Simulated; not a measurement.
Crystal: YN.

```xyz
2
Lattice="0.0000 2.6480 2.6480 2.6480 0.0000 2.6480 2.6480 2.6480 0.0000" Properties=species:S:1:pos:R:3 pbc="T T T"
Y     0.0000    0.0000    0.0000
N     1.3240    1.3240    1.3240
```

The cell comes from a database or a generator and needn't be the stable form of this composition.

Base run:

| Property | Result |
| --- | --- |
| Program | unnamed code |
| Functional | PBE0 |
| Potentials or basis | built-in PAW |
| Cutoff | 420 eV |
| Density cutoff | 1680 eV |
| k mesh | 6 × 6 × 6 |
| Occupations | fermi-dirac, width 0.05 eV |
| Spin | no spin polarisation |

Its results: band gap on the k mesh 3.70 eV, indirect (least direct gap 3.99 eV).

Task: After a change of settings the same cell gave: band gap on the k mesh 3.02 eV, indirect (least direct gap 3.27 eV). Which change was it?
A. functional from PBE0 to r2SCAN; cutoff from 420 eV to 500 eV; density cutoff from 1680 eV to 2000 eV; k mesh from 6 × 6 × 6 to 9 × 9 × 9
B. functional from PBE0 to PBEsol; k mesh from 6 × 6 × 6 to 9 × 9 × 9
C. functional from PBE0 to LDA; k mesh from 6 × 6 × 6 to 9 × 9 × 9
D. functional from PBE0 to HSE06

Result: D.

Not every run made on this cell is shown here.

Time and hardware: 5 timed runs behind this (inputs of 2 atoms) took 2.7 s to 2.3 min of wall time each (median 5.2 s), on 2 threads of AMD EPYC 7R13 (Zen 3) or Arm Neoverse V1, plus one NVIDIA H100 GPU for one of the runs. The hosts were shared, so the times are rough. The program was a development build.
